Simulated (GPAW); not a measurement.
# P2W (Cmc2_1) in GPAW: single point with TB-mBJ

Aim: the single point of P2W with TB-mBJ.

All numbers are computed with GPAW 26.7.0; they aren't measurements. Logs are shortened: lines on timing, memory, paths and dates and some standing lists are left out, and cuts for length are marked. The log counts tension as positive stress, the text compression.

### Step 1. The crystal as given

Symmetry: Cmc2_1, No. 36, orthorhombic system. The conventional cell has a = 3.165 Å, b = 11.160 Å, c = 4.973 Å, α = 90.00°, β = 90.00°, γ = 90.00°. Around W (site symmetry m) lie 7 P at 2.48 to 2.49 Å. P (site symmetry m) is surrounded by 1 P at 2.15 Å. Around P (site symmetry m) lie 1 P at 2.15 Å.

### Step 2. Single point, TB-mBJ

run.py reads:

```python
from ase import Atoms
from ase.dft.bandgap import bandgap
from ase.io import write
from gpaw import GPAW, PW

atoms = Atoms(['W', 'W', 'P', 'P', 'P', 'P'],
              cell=[[1.58245, -5.57995, 0.0],
                    [1.58245, 5.57995, 0.0],
                    [0.0, 0.0, 4.9732]],
              scaled_positions=[[0.09314, 0.90686, 0.5],
                                [0.90686, 0.09314, 0.0],
                                [0.298, 0.702, 0.3003],
                                [0.702, 0.298, 0.8003],
                                [0.4299, 0.5701, 0.6167],
                                [0.5701, 0.4299, 0.1167]],
              pbc=True)

calc = GPAW(mode=PW(600),
            xc='TB09',
            kpts={'size': (6, 6, 4), 'gamma': True},
            occupations={'name': 'fermi-dirac', 'width': 0.05},
            nbands=43,
            convergence={'density': 1e-05, 'energy': 1e-05},
            eigensolver='cg',
            maxiter=150,
            txt='gpaw.txt')
atoms.calc = calc
energy = atoms.get_potential_energy()
calc.write('gs.gpw')
write('result.traj', atoms)
print('Fermi level:', round(calc.get_fermi_level(), 4), 'eV')
print(f'Gap: {bandgap(calc)[0]:.4f} eV, direct: {bandgap(calc, direct=True)[0]:.4f} eV')
```

Potentials or basis: GPAW PAW data sets for LDA (gpaw-data 1.2.1), pw.

Started as:

```sh
OMP_NUM_THREADS=1 python run.py
```

gpaw.txt:

```text
___ ___ ___ _ _ _
 |   |   |_  | | | |
 | | | | | . | | | |
 |__ |  _|___|_____|  26.7.0
 |___|_|

Input parameters:
  convergence: {density: 1e-05,
                energy: 1e-05}
  eigensolver: cg
  kpts: {gamma: True,
         size: (6, 6, 4)}
  maxiter: 150
  mode: {ecut: 600.0,
         name: pw}
  nbands: 43
  occupations: {name: fermi-dirac,
                width: 0.05}
  xc: TB09

System changes: positions, numbers, cell, pbc, initial_charges, initial_magmoms

Initialize ...

species:
  W:
    name:    Tungsten
    Z:       74.0
    valence: 14
    core:    60
    charge:  0.0  # [|e|]
    compensation charges:
      type: gauss
      rc: 0.40  # [Å]
      lmax: 2
    cutoffs:
      filter: 2.36  # [Å]
      core: 3.02  # [Å]
    projectors
    | kind |    occ | energy [eV] | rcut [Å] |
    |------|--------|-------------|----------|
    |   5s |  2.000 |     -79.053 |    1.344 |
    |   6s |  2.000 |      -5.886 |    1.344 |
    |   5p |  6.000 |     -43.417 |    1.355 |
    |   6p |  0.000 |      -1.469 |    1.355 |
    |   5d |  4.000 |      -4.693 |    1.228 |
    |    d |        |      22.518 |    1.228 |

    Using partial waves for W as LCAO basis

  P:
    name:    Phosphorus
    Z:       15.0
    valence: 5
    core:    10
    charge:  0.0  # [|e|]
    compensation charges:
      type: gauss
      rc: 0.30  # [Å]
      lmax: 2
    cutoffs:
      filter: 1.69  # [Å]
      core: 1.81  # [Å]
    projectors
    | kind |    occ | energy [eV] | rcut [Å] |
    |------|--------|-------------|----------|
    |   3s |  2.000 |     -14.015 |    0.953 |
    |   3p |  3.000 |      -5.596 |    0.953 |
    |    s |        |      13.197 |    0.953 |
    |    p |        |      21.615 |    0.953 |
    |    d |        |       0.000 |    0.953 |

    Using partial waves for P as LCAO basis

Reference energy: -914122.635657  # eV

Spin-paired calculation

Convergence criteria:
 Maximum [total energy] change in last 3 cyles: 1e-05 eV / valence electron
 Maximum integral of absolute [dens]ity change: 1e-05 electrons / valence electron
 Maximum integral of absolute [eigenst]ate change: 4e-08 eV^2 / valence electron
 Maximum number of scf [iter]ations: 150
 (Square brackets indicate name in SCF output, whereas a 'c' in
 the SCF output indicates the quantity has converged.)

Symmetries present (total): 2

  ( 1  0  0)  ( 0 -1  0)
  ( 0  1  0)  (-1  0  0)
  ( 0  0  1)  ( 0  0  1)

144 k-points: 6 x 6 x 4 Monkhorst-Pack grid + [1/12,1/12,1/8]
47 k-points in the irreducible part of the Brillouin zone
       k-points in crystal coordinates                weights
   0:     0.00000000    0.00000000    0.00000000          1/144
   1:     0.00000000    0.00000000    0.25000000          2/144
   2:     0.00000000    0.00000000    0.50000000          1/144
   3:     0.16666667   -0.16666667   -0.25000000          2/144
   4:     0.16666667   -0.16666667    0.00000000          2/144
   5:     0.16666667   -0.16666667    0.25000000          2/144
   6:     0.16666667   -0.16666667    0.50000000          2/144
   7:     0.16666667    0.00000000   -0.25000000          4/144
   8:     0.16666667    0.00000000    0.00000000          4/144
   9:     0.16666667    0.00000000    0.25000000          4/144
          ...
  46:     0.50000000    0.50000000    0.50000000          1/144

Wave functions: Plane wave expansion
  Cutoff energy: 600.000 eV
  Number of coefficients (min, max): 2914, 2960
  Pulay-stress correction: 0.000000 eV/Ang^3 (de/decut=0.000000)
  Using FFTW library
  ScaLapack parameters: grid=1x1, blocksize=None
  Wavefunction extrapolation:
    Improved wavefunction reuse through dual PAW basis

Occupation numbers: Fermi-Dirac:
  width: 0.0500  # eV

Eigensolver
   CG(niter=4, rtol=3.0e-01)

Densities:
  Coarse grid: 35*35*30 grid
  Fine grid: 70*70*60 grid
  Total Charge: 0.000000

Density mixing:
  Method: separate
  Backend: msr1
  Linear mixing parameter: 0.05
  old densities: 10
  Width of damping distribution: 1.1
  Damping of long wavelength oscillations: 20

Hamiltonian:
  XC and Coulomb potentials evaluated on a 70*70*60 grid
  Using the TB09 Exchange-Correlation functional
  External potential:
    NoExternalPotential

XC parameters: TB09 with 2 nearest neighbor stencil

Number of atoms: 6
Number of atomic orbitals: 42
Number of bands in calculation: 43
Number of valence electrons: 48
Bands to converge: occupied

... initialized

Initializing position-dependent things.

Density initialized from atomic densities
Creating initial wave functions:
  42 bands from LCAO basis set
  1 band from random numbers

             W
          P
         P P

          P

       W

Atomic positions and initial magnetic moments

Positions:
   0 W      1.582450    4.540517    2.486600    ( 0.0000,  0.0000,  0.0000)
   1 W      1.582450   -4.540517    0.000000    ( 0.0000,  0.0000,  0.0000)
   2 P      1.582450    2.254300    1.493452    ( 0.0000,  0.0000,  0.0000)
   3 P      1.582450   -2.254300    3.980052    ( 0.0000,  0.0000,  0.0000)
   4 P      1.582450    0.782309    3.066972    ( 0.0000,  0.0000,  0.0000)
   5 P      1.582450   -0.782309    0.580372    ( 0.0000,  0.0000,  0.0000)

Unit cell:
           periodic     x           y           z      points  spacing
  1. axis:    yes    1.582450   -5.579950    0.000000    35     0.0870
  2. axis:    yes    1.582450    5.579950    0.000000    35     0.0870
  3. axis:    yes    0.000000    0.000000    4.973200    30     0.1658

  Lengths:   5.799999   5.799999   4.973200
  Angles:   90.000000  90.000000 148.333780

Effective grid spacing dv^(1/3) = 0.1337

iter:   1 19409.922617
iter:   2 19412.009073   +1.43  -1.00
iter:   3 19411.822674   +0.52  -1.15
iter:   4 19413.513122   -0.12  -1.15
iter:   5 19415.321519   -0.68  -1.27
iter:   6 19417.793423   -0.70  -1.40
iter:   7 19419.465798   -1.37  -1.62
iter:   8 19419.017693   -1.67  -2.12
iter:   9 19417.721877   -2.13  -2.17
iter:  10 19417.482552   -2.36  -2.25
iter:  11 19417.793637   -2.51  -2.40
iter:  12 19418.878888   -2.53  -2.47
iter:  13 19418.988424   -2.36  -2.36
iter:  14 19419.022597   -2.86  -2.85
iter:  15 19419.034515   -3.15  -2.77
iter:  16 19419.025661   -3.71  -2.83
iter:  17 19419.033341   -3.85  -2.73
iter:  18 19419.086473   -4.01  -2.98
iter:  19 19419.094037   -4.64  -2.98
iter:  20 19419.090706   -4.77  -3.14
iter:  21 19419.113603   -4.68  -3.16
iter:  22 19419.096576   -4.58  -3.68
iter:  23 19419.107473   -4.69  -3.60
iter:  24 19419.106026   -4.73  -3.74
iter:  25 19419.110410   -4.99  -3.58
iter:  26 19419.107456   -5.20  -4.04
iter:  27 19419.109609   -5.23  -3.96
iter:  28 19419.104570   -5.39  -4.35
iter:  29 19419.109005   -5.27  -4.27
iter:  30 19419.109520   -5.30  -4.52
iter:  31 19419.110186   -5.55  -4.44
iter:  32 19419.109211   -5.66  -4.34
iter:  33 19419.110834   -5.68  -4.26
iter:  34 19419.112898   -5.57  -4.49
iter:  35 19419.110575   -5.77  -4.41
iter:  36 19419.112077   -5.81  -4.33
iter:  37 19419.112384   -5.86  -4.24
iter:  38 19419.111739   -6.02  -4.55
iter:  39 19419.111907   -6.54  -4.47
iter:  40 19419.112842   -6.88  -4.41
iter:  41 19419.112270   -7.12  -4.48
iter:  42 19419.112855   -7.17  -4.40
iter:  43 19419.113017   -7.28  -4.60
iter:  44 19419.113033c  -7.43c -4.74
iter:  45 19419.112828c  -7.84c -4.82
iter:  46 19419.113192c  -7.43c -4.91
iter:  47 19419.113264c  -7.54c -5.37c

Converged after 47 iterations.

Dipole moment: (-0.000000, -0.000016, -3.541664) |e|*Ang

Energy contributions relative to reference atoms: (reference = -914122.635657)

Kinetic:         -7.356405
Potential:       +9.483972
External:        +0.000000
XC:            +19417.737304
Entropy (-ST):   -0.009260
Local:           -0.746977
SIC:             +0.000000
--------------------------
Free energy:   +19419.108634
Extrapolated:  +19419.113264

Showing only first 2 kpts
 Kpt  Band  Eigenvalues  Occupancy
  0    22     10.40385    2.00000
  0    23     10.60558    2.00000
  0    24     11.93474    0.00766
  0    25     12.88375    0.00000

  1    22     10.36635    2.00000
  1    23     11.17223    1.99988
  1    24     12.22754    0.00002
  1    25     13.00403    0.00000

Fermi level: 11.65670

No gap
No difference between direct/indirect transitions
Writing to gs.gpw (mode='')
```

Run time: 16 min. Hardware: 1 thread of Arm Neoverse V1, shared host; peak memory 0.49 GiB.

Results:

* Band gap on the k mesh: none (metal or under the smearing width)

Caveat: a model potential gives levels but no total energy.
